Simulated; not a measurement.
## CsGe: distorted cells

Computed with DFT PBE, scalar-relativistic, plane waves, PAW.

Settings: cutoff 420 eV, Γ-centred mesh 8×8×10 on the computed 4-atom cell, Gaussian smearing of 0.10 eV; no spin polarisation.

Reference cell:

```
CELL_PARAMETERS angstrom
2.88280 -7.11698 0.00000
2.88280 7.11698 0.00000
0.00000 0.00000 4.12678
ATOMIC_POSITIONS crystal
Cs 0.64824 0.35176 0.75000
Cs 0.35176 0.64824 0.25000
Ge 0.94775 0.05225 0.75000
Ge 0.05225 0.94775 0.25000
```

Each variant moves atoms of this cell by the vectors given, if any (Å), and then applies a symmetric strain (tensor components, Cartesian axes). The reference cell isn't relaxed at this level. Energies are per atom at zero smearing, counted from the lowest variant. Pressure is positive in compression.

1. strain (xx yy zz yz xz xy, %) -2.70 6.73 -1.83 0.00 0.00 0.00; moves: Cs1 (0.000, 0.348, 0.036); Cs2 (0.000, -0.348, 0.036); Ge3 (0.000, 0.037, -0.036); Ge4 (0.000, -0.037, -0.036)
2. strain (xx yy zz yz xz xy, %) 1.98 6.84 -0.30 0.00 0.00 0.00; moves: Cs1 (0.000, 0.011, 0.000); Cs2 (0.000, -0.011, 0.000); Ge3 (0.000, -0.141, 0.000); Ge4 (0.000, 0.141, 0.000)
3. strain (xx yy zz yz xz xy, %) 3.83 1.03 0.64 0.00 0.00 1.01; moves: Cs1 (-0.139, 0.024, 0.140); Cs2 (0.139, -0.024, 0.140); Ge3 (-0.152, -0.208, -0.140); Ge4 (0.152, 0.208, -0.140)
4. strain (xx yy zz yz xz xy, %) -5.11 2.39 -8.12 0.00 0.00 0.00; moves: Cs1 (0.000, 0.023, 0.000); Cs2 (0.000, -0.023, 0.000); Ge3 (0.000, 0.036, 0.000); Ge4 (0.000, -0.036, 0.000)

| variant | ΔE (meV/atom) | P (GPa) | largest force (eV/Å) | space group |
| --- | --- | --- | --- | --- |
| 1 | 46.6 | 0.59 | 0.99 | Cmc2_1 |
| 2 | 0.0 | -0.14 | 0.94 | Cmcm |
| 3 | 60.2 | 0.96 | 1.59 | P2_1 |
| 4 | 25.4 | 2.05 | 0.16 | Cmcm |

Time and hardware: 4 timed runs behind this (PBE single point; inputs of 4 atoms) needed 22 to 68 s of wall time each, on one thread (processor not recorded). The program was a development build.
